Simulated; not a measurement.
The cell is Rb₂GeF₆ (started from an entry of an open crystallographic database); cell and atoms were relaxed with r2SCAN. The symmetry is P-3m1 (No. 164, trigonal); a = 5.826 Å, c = 4.773 Å in the conventional setting, 15.59 Å³ an atom. Rb is surrounded by 12 F at 2.95–3.09 Å; Ge is surrounded by 6 F at 1.81 Å; F is surrounded by 1 Ge at 1.81 Å and 4 Rb at 2.95–3.09 Å.

```
Rb Ge F
1.0
     5.82637    0.00000    0.00000
    -2.91319    5.04579    0.00000
     0.00000    0.00000    4.77307
Rb Ge F
2 1 6
Direct
  0.33333 0.66667 0.69879
  0.66667 0.33333 0.30121
  0.00000 0.00000 0.00000
  0.14812 0.85188 0.21315
  0.14812 0.29624 0.21315
  0.70376 0.85188 0.21315
  0.85188 0.14812 0.78685
  0.29624 0.14812 0.78685
  0.85188 0.70376 0.78685
```

3 runs of a PAW code on this cell differ in the functional (and in the settings that go with it). Levels are in eV from each run's valence top; v1 is the last filled band, c1 the first empty one.

Run A, mean stress +0.9 GPa (compression positive):

| point | v5 | v3 | v1 | c1 | c2 | c3 |
| --- | --- | --- | --- | --- | --- | --- |
| Γ | -0.48 | -0.04 | -0.01 | 9.47 | 13.10 | 13.63 |
| M | -0.55 | -0.16 | -0.04 | 10.89 | 12.47 | 13.63 |
| K | -0.75 | -0.17 | -0.12 | 11.07 | 13.03 | 13.03 |

Run B, mean stress +1.0 GPa (compression positive):

| point | v5 | v3 | v1 | c1 | c2 | c3 |
| --- | --- | --- | --- | --- | --- | --- |
| Γ | -0.48 | -0.04 | -0.01 | 8.69 | 12.31 | 12.84 |
| M | -0.55 | -0.16 | -0.04 | 10.10 | 11.69 | 12.83 |
| K | -0.75 | -0.17 | -0.12 | 10.28 | 12.24 | 12.24 |

Run C, mean stress 0.0 GPa (compression positive):

| point | v5 | v3 | v1 | c1 | c2 | c3 |
| --- | --- | --- | --- | --- | --- | --- |
| Γ | -0.54 | -0.04 | -0.01 | 7.25 | 10.92 | 11.30 |
| M | -0.60 | -0.16 | -0.04 | 8.51 | 10.34 | 11.41 |
| K | -0.80 | -0.17 | -0.11 | 8.66 | 10.88 | 10.88 |

Problem. Match the runs to r2SCAN, HSE06, PBE0.

Solution. A is PBE0, B is HSE06, C is r2SCAN. In order of the gap: r2SCAN 7.25, HSE06 8.69, PBE0 9.47 eV. The stress vanishes for r2SCAN, which relaxed the cell.

(Simulation; spin polarisation is off.)

Spin-orbit coupling is left out.

The stress of a hybrid is loosely converged in these runs.

The meshes of the hybrids are coarse, so their gaps aren't converged to the digits shown.

Wall time of the runs with 9 atoms in the input: PBE band structure, 8.5 s on 2 threads; r2SCAN single point, 9.4 s on 2 threads; r2SCAN relaxation, 39 s on 2 threads; PBE relaxation, 39 s on 2 threads; PBE0 single point, 89 s on one NVIDIA H100 GPU, with 2 threads; HSE06 single point, 2.2 min on one NVIDIA H100 GPU, with 2 threads. They ran on 2 threads of AMD EPYC 7R13 (Zen 3), plus one NVIDIA H100 GPU for 2 of the runs. Each time covers all that its run computed. The hosts were shared, so the times are rough. The program was a development build.
